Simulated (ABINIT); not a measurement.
HfS2:

```xyz
3
Lattice="3.6397 0.0000 0.0000 -1.8198 3.1520 0.0000 0.0000 0.0000 6.0556" Properties=species:S:1:pos:R:3 pbc="T T T"
Hf    0.0000    0.0000    0.0000
S     0.0000    2.1014    1.4294
S     1.8198    1.0507    4.6262
```

The cell is a database's computed one.

Program: ABINIT 10.8.3 (patched build). Alike in all runs: task single point; potentials or basis JTH PAW PBE v2.0; no spin polarisation; cell as given; k mesh 8 × 8 × 5; cutoff (eV) 653; smearing fermi-dirac 0.05 eV.

Task: Order these runs on this cell by their pressure, lowest first.
A. level BLYP
B. level LDA
C. level PW91
D. level revPBE
E. level WC

Result: B (-4.1 GPa), E (-1.5 GPa), C (1.3 GPa), D (3.2 GPa), A (5.3 GPa).

Caveats: the PAW data sets were made with another functional, which shifts forces and pressure a little; this functional lacks dispersion, which binds the layers, so the pressure and a relaxed spacing across them are unreliable (some runs).

Runs at the PBE level aren't shown here.

Wall-clock times with 3 atoms in the input: LDA single point, 55 s; BLYP single point, 56 s; revPBE single point, 57 s; WC single point, 58 s; PW91 single point, 61 s. They ran on one thread of Arm Neoverse V2. This isn't a like-for-like benchmark. The hosts were shared with other jobs.
